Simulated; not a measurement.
# Ga: the effect of functional

The system is Ga.

```
CELL_PARAMETERS angstrom
1.41012 -4.10547 0.00000
1.41012 4.10547 0.00000
-0.11975 0.00000 3.39524
ATOMIC_POSITIONS crystal
Ga 0.13100 0.86900 0.75000
Ga 0.86900 0.13100 0.25000
```

This isn't the form of Ga at room conditions, which is orthorhombic.

The cell isn't the ideal one: volume scaled by 1.06.

Alike in all runs:

* Program: an electronic-structure code
* Task: single point
* Potentials or basis: all-electron LAPW, scalar-relativistic
* Cutoff: 244 eV (chosen from the basis error)
* Basis error allowed: 0.001 eV/atom
* k mesh: 10 × 10 × 8
* Occupations: fermi-dirac, width 0.05 eV
* Spin: no spin polarisation

Question: One run gave: pressure -4.2 GPa; largest force 0.19 eV/Å. Which functional did it use?
A. PBEsol
B. LDA
C. r2SCAN

Answer: C.

```csv
functional,pressure (GPa),largest force (eV/Å)
LDA,-6.1,0.15
PBEsol,-4.5,0.17
r2SCAN,-4.2,0.19
```

Wall time of the runs with 2 atoms in the input: PBEsol single point, 43 s; r2SCAN single point, 51 s; LDA single point, 51 s. They ran on one thread of Intel Xeon at 2.7 GHz. Each time covers all that its run computed. The hosts were shared with other jobs. The program was a development build.
